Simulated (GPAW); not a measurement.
Runs of GPAW 26.7.0 on In3Sb. It takes space group Pm-3m (No. 221, cubic). Conventional cell: a = 4.837 Å, b = 4.837 Å, c = 4.837 Å, α = 90.00°, β = 90.00°, γ = 90.00°. Sb (site symmetry m-3m) is surrounded by 12 In at 3.42 Å. In (site symmetry 4/mmm) is surrounded by 4 Sb at 3.42 Å and 8 In at 3.42 Å. The cell comes from a database or a generator and needn't be the stable form of this composition.

```tsv
level	gap on the mesh (eV)	pressure (GPa)	relaxed volume (Å³/atom)
PBEsol	none	0.0	(a)
PBEsol+D3(BJ)	none	0.0	24.92
PBEsol+D3	none	-0.1	25.66
PBEsol+D3(BJ)+ATM	none	0.0	25.05
PBEsol+D4	none	0.0	(b)
```

Alike in all rows: task relaxation of cell and atoms; potentials or basis PAW data sets generated in the run's folder for this functional, pw; no spin polarisation; cell relaxed; k mesh 6 × 6 × 6; cutoff (eV) 600; smearing fermi-dirac 0.05 eV.

Q: Fill in the values left out.

A: (a) 26.27; (b) 25.48.

Caveats: the real-space grid changes only in steps as the cell moves; pairwise dispersion overbinds metals, which lowers pressure and volume (some runs).

A k mesh can miss the band edges, and the runs leave out spin-orbit coupling on In, Sb.

A gap of «none» marks a metal or a gap under the smearing width.

Cost: 5 timed runs behind this (inputs of 4 atoms) took 3 to 3.8 min of wall time each (median 3.7 min), on one thread of Arm Neoverse V2. Of these: PBEsol cell relaxation, 3 min; PBEsol+D3 cell relaxation, 3.1 min; PBEsol+D4 cell relaxation, 3.7 min; PBEsol+D3(BJ) cell relaxation, 3.7 min. Each time covers all that its run computed. The hosts were shared with other jobs, which can slow a run.
